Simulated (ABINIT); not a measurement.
Write the native input for ABINIT 10.8.3 (patched build) that does the following.

| Quantity | Value |
| --- | --- |
| Task | single point |
| Functional | PBE |
| Potentials or basis | JTH PAW PBE v2.0 |
| Cutoff | 626 eV |
| k mesh | 11 × 11 × 3 |
| Occupations | fermi-dirac, width 0.05 eV |
| Spin | no spin polarisation |
| Fine-grid cutoff | 1224.51 eV |

The system is Al2O3.

```
Al O
1.0
     2.88432    0.00000    0.00000
    -1.44216    2.49790    0.00000
     0.00000    0.00000    9.33675
Al O
2 3
Direct
  0.99017 0.99557 0.85596
  0.00316 0.00950 0.14878
  0.31498 0.66787 0.78087
  0.65966 0.33433 0.99809
  0.34101 0.67740 0.22111
```

The cell comes from a database or a generator and needn't be the stable form of this composition.

The cell isn't the ideal one: atoms moved at random, drawn with an rms of 0.05 Å.

These files were run (other wordings do the same):

run.abi

```
# Pseudopotentials
pp_dirpath "./"
pseudos "Al.GGA_PBE-JTH.xml, O.GGA_PBE-JTH.xml"

# Structure
acell 5.4505842067 5.4505842068 17.6439088223
rprim
     1.0000000000     0.0000000000     0.0000000000
    -0.5000000000     0.8660254038     0.0000000000
     0.0000000000     0.0000000000     1.0000000000
ntypat 2
znucl 13 8
natom 5
typat 1 1 2 2 2
xred
    -0.0098250000    -0.0044330000     0.8559560000
     0.0031570000     0.0095050000     0.1487770000
     0.3149750000     0.6678740000     0.7808730000
     0.6596600000     0.3343300000    -0.0019070000
     0.3410110000     0.6773990000     0.2211140000
chkprim 0
chksymtnons 0
tolsym 1.0e-6

# Plane-wave basis
ecut 23.0
pawecutdg 45.0
pawxcdev 0

# k points
kptopt 1
ngkpt 11 11 3
nshiftk 1
shiftk 0.0 0.0 0.0

# Exchange and correlation
ixc 11

# Bands and occupations
nband 16
occopt 3
tsmear 0.00183747

# SCF cycle
nstep 100
tolvrs 1.0e-9

# Output
iomode 3
prtwf 0
prteig 0
prtebands 0
prtden 1
prtvha 1
prtvclmb 1
prtpot 1
```

Potentials or basis: JTH PAW PBE v2.0.

Run with:

```console
$ abinit run.abi > log 2>&1
```

Results of the run:

```json
{
 "Pressure": "1.1 GPa",
 "Largest force": "1.236 eV/Å",
 "Band gap on the k mesh": "4.58 eV, indirect (least direct gap 4.84 eV)",
 "Valence electrons inside the program's atomic spheres": "Al 0.87; O 4.68, 4.58"
}
```

Caveat: an odd mesh through Γ misses points on the zone boundary, where band edges often lie.

Wall time 8.9 min on 1 thread of Intel(R) Xeon(R) Platinum 8259CL CPU @ 2.50GHz (Skylake/Cascade Lake) (shared host), peak memory 0.29 GiB.
